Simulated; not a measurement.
## SnS$_{2}$: Li interstitial

Method: DFT PBE, scalar-relativistic, plane waves, PAW. Settings: 420 eV cutoff, 1×1×1 k-mesh, Gaussian smearing of 0.01 eV, collinear spin in charge 0 alone.

Host crystal, relaxed:

```cif
data_structure
_symmetry_space_group_name_H-M 'P 1'
_symmetry_Int_Tables_number 1
_cell_length_a 3.7031
_cell_length_b 3.7031
_cell_length_c 6.8277
_cell_angle_alpha 90.000
_cell_angle_beta 90.000
_cell_angle_gamma 120.000
_cell_volume 81.08
loop_
_atom_site_label
_atom_site_type_symbol
_atom_site_fract_x
_atom_site_fract_y
_atom_site_fract_z
_atom_site_occupancy
Sn1 Sn 0.00000 0.00000 0.00000 1
S1 S 0.33333 0.66667 0.21645 1
S2 S 0.66667 0.33333 0.78355 1
```

Supercell of 72 atoms, rows in host cell vectors: 2 -2 0; -4 -2 0; 0 0 -2. Atoms relax at the host's cell, keeping the symmetry that the supercell leaves at the site. The cell is small, so energies carry finite-size errors of tenths of an eV. The zone centre alone is far too coarse a mesh for this cell, so the numbers show that error and aren't the defect's converged properties. The host's Kohn–Sham gap is 1.53 eV.

Defect: Li interstitial, charge 0.

Command:

```bash
dft run input.yaml --threads 4 --pin off --max-ram 10240MiB --backend cpu --events-out ev --progress --plain --runs-dir out
```

The input:

```yaml
crystal:
  lattice:
    - [11.1093747409, -6.4140004972, 0.0]
    - [-11.1093747409, -6.4140004972, 0.0]
    - [0.0, 0.0, -13.6553522514]
  atoms:
    - { symbol: Sn, position: [0.1666666667, 0.8333333333, 0.5] }
    - { symbol: Sn, position: [0.1666666667, 0.8333333333, 0.0] }
    - { symbol: Sn, position: [0.6666666667, 0.8333333333, 0.5] }
    - { symbol: Sn, position: [0.6666666667, 0.8333333333, 0.0] }
    - { symbol: Sn, position: [0.3333333333, 0.6666666667, 0.5] }
    - { symbol: Sn, position: [0.3333333333, 0.6666666667, 0.0] }
    - { symbol: Sn, position: [0.0, 0.5, 0.5] }
    - { symbol: Sn, position: [0.0, 0.5, 0.0] }
    - { symbol: Sn, position: [0.8333333333, 0.6666666667, 0.5] }
    - { symbol: Sn, position: [0.8333333333, 0.6666666667, 0.0] }
    - { symbol: Sn, position: [0.5, 0.5, 0.5] }
    - { symbol: Sn, position: [0.5, 0.5, 0.0] }
    - { symbol: Sn, position: [0.1666666667, 0.3333333333, 0.5] }
    - { symbol: Sn, position: [0.1666666667, 0.3333333333, 0.0] }
    - { symbol: Sn, position: [0.6666666667, 0.3333333333, 0.5] }
    - { symbol: Sn, position: [0.6666666667, 0.3333333333, 0.0] }
    - { symbol: Sn, position: [0.3333333333, 0.1666666667, 0.5] }
    - { symbol: Sn, position: [0.3333333333, 0.1666666667, 0.0] }
    - { symbol: Sn, position: [0.0, 0.0, 0.5], spin: 0.111 }
    - { symbol: Sn, position: [0.0, 0.0, 0.0], spin: 0.111 }
    - { symbol: Sn, position: [0.8333333333, 0.1666666667, 0.5] }
    - { symbol: Sn, position: [0.8333333333, 0.1666666667, 0.0] }
    - { symbol: Sn, position: [0.5, 1.0, 0.5] }
    - { symbol: Sn, position: [0.5, 1.0, 0.0] }
    - { symbol: S, position: [0.0, 0.6666666667, 0.3917750053] }
    - { symbol: S, position: [0.0, 0.6666666667, 0.8917750053] }
    - { symbol: S, position: [0.5, 0.6666666667, 0.3917750053] }
    - { symbol: S, position: [0.5, 0.6666666667, 0.8917750053] }
    - { symbol: S, position: [0.1666666667, 0.5, 0.3917750053] }
    - { symbol: S, position: [0.1666666667, 0.5, 0.8917750053] }
    - { symbol: S, position: [0.8333333333, 0.3333333333, 0.3917750053] }
    - { symbol: S, position: [0.8333333333, 0.3333333333, 0.8917750053] }
    - { symbol: S, position: [0.6666666667, 0.5, 0.3917750053] }
    - { symbol: S, position: [0.6666666667, 0.5, 0.8917750053] }
    - { symbol: S, position: [0.3333333333, 0.3333333333, 0.3917750053] }
    - { symbol: S, position: [0.3333333333, 0.3333333333, 0.8917750053] }
    - { symbol: S, position: [1.0, 0.1666666667, 0.3917750053] }
    - { symbol: S, position: [1.0, 0.1666666667, 0.8917750053], spin: 0.111 }
    - { symbol: S, position: [0.5, 0.1666666667, 0.3917750053] }
    - { symbol: S, position: [0.5, 0.1666666667, 0.8917750053] }
    - { symbol: S, position: [0.1666666667, 1.0, 0.3917750053] }
    - { symbol: S, position: [0.1666666667, 1.0, 0.8917750053], spin: 0.111 }
    - { symbol: S, position: [0.8333333333, 0.8333333333, 0.3917750053] }
    - { symbol: S, position: [0.8333333333, 0.8333333333, 0.8917750053], spin: 0.111 }
    - { symbol: S, position: [0.6666666667, 1.0, 0.3917750053] }
    - { symbol: S, position: [0.6666666667, 1.0, 0.8917750053] }
    - { symbol: S, position: [0.3333333333, 0.8333333333, 0.3917750053] }
    - { symbol: S, position: [0.3333333333, 0.8333333333, 0.8917750053] }
    - { symbol: S, position: [0.1666666667, 0.6666666667, 0.1082249947] }
    - { symbol: S, position: [0.1666666667, 0.6666666667, 0.6082249947] }
    - { symbol: S, position: [0.6666666667, 0.6666666667, 0.1082249947] }
    - { symbol: S, position: [0.6666666667, 0.6666666667, 0.6082249947] }
    - { symbol: S, position: [0.3333333333, 0.5, 0.1082249947] }
    - { symbol: S, position: [0.3333333333, 0.5, 0.6082249947] }
    - { symbol: S, position: [0.0, 0.3333333333, 0.1082249947] }
    - { symbol: S, position: [0.0, 0.3333333333, 0.6082249947] }
    - { symbol: S, position: [0.8333333333, 0.5, 0.1082249947] }
    - { symbol: S, position: [0.8333333333, 0.5, 0.6082249947] }
    - { symbol: S, position: [0.5, 0.3333333333, 0.1082249947] }
    - { symbol: S, position: [0.5, 0.3333333333, 0.6082249947] }
    - { symbol: S, position: [0.1666666667, 0.1666666667, 0.1082249947] }
    - { symbol: S, position: [0.1666666667, 0.1666666667, 0.6082249947], spin: 0.111 }
    - { symbol: S, position: [0.6666666667, 0.1666666667, 0.1082249947] }
    - { symbol: S, position: [0.6666666667, 0.1666666667, 0.6082249947] }
    - { symbol: S, position: [0.3333333333, 1.0, 0.1082249947] }
    - { symbol: S, position: [0.3333333333, 1.0, 0.6082249947] }
    - { symbol: S, position: [0.0, 0.8333333333, 0.1082249947] }
    - { symbol: S, position: [0.0, 0.8333333333, 0.6082249947], spin: 0.111 }
    - { symbol: S, position: [0.8333333333, 1.0, 0.1082249947] }
    - { symbol: S, position: [0.8333333333, 1.0, 0.6082249947], spin: 0.111 }
    - { symbol: S, position: [0.5, 0.8333333333, 0.1082249947] }
    - { symbol: S, position: [0.5, 0.8333333333, 0.6082249947] }
    - { symbol: Li, position: [0.0, 0.0, 0.75], spin: 0.111 }
  host:
    lattice:
      - [3.7031249136, 0.0, 0.0]
      - [-1.8515624568, 3.2070002486, 0.0]
      - [0.0, 0.0, 6.8276761257]
    atoms:
      - { symbol: Sn, position: [0.0, 0.0, 0.0] }
      - { symbol: S, position: [0.3333333333, 0.6666666667, 0.2164499894] }
      - { symbol: S, position: [0.6666666667, 0.3333333333, 0.7835500106] }
basis:
  ecutwfc: 420
  xc_grid: 2
kpoints:
  mp_grid: { grid: [1, 1, 1], shift: [0.0, 0.0, 0.0] }
hamiltonian:
  xc: pbe
scf:
  occupations: { method: gaussian, width: 0.01 }
output:
  forces: true
  stress: false
  eigenvalues: true
  populations: true
  charged_corrections:
    defect_position: [0.0, 0.0, 0.75]
    epsilon: [[16.679, 0.0, 0.0], [0.0, 16.679, 0.0], [0.0, 0.0, 3.6595]]
magnetization:
  spin_polarized: true
relax:
  adjacent_minimum: "off"
  f_tol: 0.025
  max_steps: 45
```

From the output:

```
Warning: RAYON_NUM_THREADS=4 ignored (pool sized by the plan → 4); use --threads N
Crystal: 73 atoms, lattice volume = 1946.039 Å³
Basis set: ecut = 420 eV, 38121 PW (Γ), exchange–correlation on 180×180×192 points (8 copies of the dense FFT grid, shifted against one another)
Bands: 387, of which v1, the nominal top of the filled ones, is band 314 counted from 1 (313 counted from 0)
Symmetry: 12 space group operations
Space group: P-31m (ITA 162), of the structure as read, at distance tolerance 1.2e-4 Å
k-points: 1
relax step   1: F+E_penalty+E_count = -188112.94155174 eV  Δ(F+E_penalty+E_count) = +0.000e0 eV  max|allowed force component| = 5.921e-1 eV/Å  Δτ_max = 0.0000 Å
relax step   2: F+E_penalty+E_count = -188112.90090697 eV  Δ(F+E_penalty+E_count) = +4.064e-2 eV  max|allowed force component| = 4.570e-1 eV/Å  Δτ_max = 0.1286 Å
relax step   3: F+E_penalty+E_count = -188113.11630132 eV  Δ(F+E_penalty+E_count) = -1.747e-1 eV  max|allowed force component| = 7.284e-2 eV/Å  Δτ_max = 0.0616 Å
relax step   4: F+E_penalty+E_count = -188113.13770676 eV  Δ(F+E_penalty+E_count) = -2.141e-2 eV  max|allowed force component| = 4.230e-2 eV/Å  Δτ_max = 0.0583 Å
relax step   5: F+E_penalty+E_count = -188113.14339419 eV  Δ(F+E_penalty+E_count) = -5.687e-3 eV  max|allowed force component| = 4.085e-2 eV/Å  Δτ_max = 0.0339 Å
relax step   6: F+E_penalty+E_count = -188113.14474365 eV  Δ(F+E_penalty+E_count) = -1.349e-3 eV  max|allowed force component| = 2.885e-2 eV/Å  Δτ_max = 0.0114 Å
relax step   7: F+E_penalty+E_count = -188113.14492561 eV  Δ(F+E_penalty+E_count) = -1.820e-4 eV  max|allowed force component| = 1.147e-2 eV/Å  Δτ_max = 0.0031 Å
SCF converged after 6 iterations
Free energy (F): -188113.144926 eV
E sigma→0 (E₀):  -188113.142101 eV
Fermi energy:    5.725893 eV
```

The relaxation gained 0.20 eV in 7 steps. The run took 2.2 min on 4 threads of Intel(R) Xeon(R) 6975P-C (Granite Rapids) (shared host), peak memory 4.1 GiB.